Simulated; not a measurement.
A crystal relaxed with r2SCAN has space group P2_1/c (No. 14) and a = 5.568 Å, b = 5.630 Å, c = 9.650 Å, β = 125.2°.

| atom | site | x | y | z |
| --- | --- | --- | --- | --- |
| Xx | 4e | 0.7429 | 0.9612 | 0.7508 |
| Ti | 2b | 0.5000 | 0.5000 | 0.5000 |
| Zn | 2c | 0.0000 | 0.5000 | 0.0000 |
| O | 4e | 0.6567 | 0.7192 | 0.9554 |
| O | 4e | 0.7373 | 0.2022 | 0.9579 |
| O | 4e | 0.1772 | 0.4795 | 0.2588 |

r2SCAN gives an indirect gap of 3.36 eV, from Y₂ to Γ; the least direct gap is 3.40 eV at Y₂. The HSE06 gap is direct at Y₂: 4.69 eV. The lowest empty level at Γ lies only 9 meV higher, so the place of the conduction bottom isn't settled. Meshes: r2SCAN 6×4×4, HSE06 4×4×2. r2SCAN's ε∞ is 5.2, 5.1 and 5.1 along x, y and z.

Q: Which element is Xx?
A. Sc
B. Lu
C. Y
D. La

A: D. Xx is La: a 20-atom cell of La2TiZnO6 (P2_1/c) from a materials database. La has 8 O at 2.40–2.79 Å; Ti has 6 O at 1.96–1.97 Å; Zn has 6 O at 2.09–2.10 Å; O has 1 Ti at 1.97 Å and 1 Zn at 2.10 Å and 3 La at 2.43–2.79 Å; O has 1 Ti at 1.96 Å and 1 Zn at 2.10 Å and 3 La at 2.43–2.78 Å; O has 1 Ti at 1.96 Å and 1 Zn at 2.09 Å and 2 La at 2.40–2.53 Å.

Calculated for a static, non-magnetic cell.

The runs are scalar-relativistic, without spin-orbit coupling.

The meshes of the hybrids are coarse, so their gaps aren't converged to the digits shown.

For a response run the program warns that the ground state's bands aren't all converged, so ε∞ carries an extra error.

Run times: 7 timed runs behind this (inputs of 20 atoms) needed 13 s to 4.1 min of wall time each (median 89 s), on one NVIDIA H100 GPU, with 2 threads of AMD EPYC 7R13 (Zen 3). Of these: r2SCAN single point, 13 s; r2SCAN relaxation, 89 s; HSE06 single point, 3.1 min. Each time covers all that its run computed. The hosts were shared, and the program was a development build.
